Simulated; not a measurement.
Write a Python script for the DFT code, driven from Python that makes a Berry-phase polarisation of ScClO, space group P4/nmm. Settings (first run): PBEsol, PAW, the default cutoff (420 eV here), 6×6×2 k-points, fixed occupations.

```
Sc Cl O
1.0
     3.57137    0.00000    0.00000
     0.00000    3.57137    0.00000
     0.00000    0.00000    7.95613
Sc Cl O
2 2 2
Direct
  0.00000 0.50000 0.13456
  0.50000 0.00000 0.86544
  0.00000 0.50000 0.67664
  0.50000 0.00000 0.32336
  0.50000 0.50000 0.00000
  0.00000 0.00000 0.00000
```

`berry_scclo.py`:
```python
"""Change of polarisation in ScClO when one atom moves."""

import warnings

import dft
from ase import Atoms
import numpy as np

warnings.simplefilter("ignore", dft.DeckWarning)

atoms = Atoms(
    ["Sc", "Sc", "Cl", "Cl", "O", "O"],
    scaled_positions=[
        (0.0, 0.5, 0.134563),
        (0.5, 0.0, 0.865437),
        (0.0, 0.5, 0.676641),
        (0.5, 0.0, 0.323359),
        (0.5, 0.5, 0.0),
        (0.0, 0.0, 0.0),
    ],
    cell=[
        (3.57137, 0.0, 0.0),
        (0.0, 3.57137, 0.0),
        (0.0, 0.0, 7.95613),
    ],
    pbc=True,
)
structure = dft.Crystal.from_ase(atoms)

def berry(structure):
    return (
        structure.calculation()
        .pseudopotentials("paw")
        .scf(tolerance=1e-09)
        .kpoints(mesh=(6, 6, 2))
        .functional(dft.Functional.PBESOL)
        .occupations("fixed")
        .polarization()
        .run()
        .polarization()
    )


vectors = np.array(structure.lattice.vectors)
shifted = structure.move(4, to=np.array(structure.sites[4].position) + 0.03 * np.linalg.inv(vectors)[1])
before, after = berry(structure), berry(shifted)
for label, p in (("as typed", before), ("shifted", after)):
    print(label, "reduced polarisation:", [round(axis.reduced, 4) for axis in p.axes], "modulo", p.modulus)
# take the change on the nearest branch, then turn it into a dipole per cell
change = np.array([b.reduced - a.reduced for a, b in zip(before.axes, after.axes)])
change -= before.modulus * np.round(change / before.modulus)
dipole = change @ vectors
print("dipole change (e A):", np.round(dipole, 4) + 0.0)
print("column of the Born charge of", structure.sites[4].symbol, "for a shift along y:", np.round(dipole / 0.03, 2) + 0.0)
```

```console
$ python berry_scclo.py
as typed reduced polarisation: [12.0, 12.0, 18.0] modulo 1
shifted reduced polarisation: [12.0, 11.9762, 18.0001] modulo 1
dipole change (e A): [ 0.     -0.0849  0.0006]
column of the Born charge of O for a shift along y: [ 0.   -2.83  0.02]
```

Spin is left out of this run. This cell is a computed structure, which may not be the phase found in nature. Polarisation is defined up to a quantum, so only the change along a continuous path has meaning. Wall time of the script: 18 s on 1 thread of Intel(R) Xeon(R) 6975P-C (Granite Rapids) (shared host), peak memory 0.47 GiB.
